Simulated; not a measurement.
**YbPd under changes of volume**

One of the cells (20.478 Å³/atom); the others are scaled copies at fixed shape and fractional positions:

```
Yb Pd
1.0
     3.44700    0.00000    0.00000
     0.00000    3.44700    0.00000
     0.00000    0.00000    3.44700
Yb Pd
1 1
Direct
  0.50000 0.50000 0.50000
  0.00000 0.00000 0.00000
```

* Program: an electronic-structure code
* Functional: PBE
* Potentials or basis: built-in PAW
* Cutoff: 420 eV (not typed: the program's choice for these potentials)
* k mesh: 8 × 8 × 8
* Occupations: fermi-dirac, width 0.05 eV
* Spin: collinear spin, ferromagnetic start
* Starting moments: [1.0, 0.0] μB

```csv
volume (Å³/atom),energy over the lowest point (meV/atom),pressure (GPa)
19.250,?,?
19.659,43.59,7.9
20.069,26.05,5.9
20.478,13.36,4.1
20.888,5.05,2.4
21.297,0.73,1.0
21.707,0.00,-0.4
```

Question: What does the run at 19.250 Å³/atom give?

Answer: Energy over the lowest point 66.55 meV/atom; pressure 10.2 GPa.

Worked out: A Birch-Murnaghan fit of order 3 (a polynomial in V^(-2/3)) to the other rows has its minimum at 21.59 Å³/atom with B0 = V·E''(V) = 69 GPa and B' = 4.1. It gives 66.43 meV/atom at 19.250 Å³/atom, against the run's 66.55, and -dE/dV = 10.1 GPa, against 10.2.

Energies are extrapolated to zero smearing.

Caveats: without U or exact exchange the f levels are misplaced, which can close gaps and shift moments and volumes.

Run times: 7 timed runs behind this (PBE single point; inputs of 2 atoms) took 3.4 to 5.6 s of wall time each (median 3.6 s), on 2 threads of Arm Neoverse V2. Launch command: `dft run input.yaml --threads 2 --pin off --max-ram 5120MiB --backend cpu --events-out ev --progress --plain --runs-dir out`. The hosts were shared with other jobs. The program was a development build.
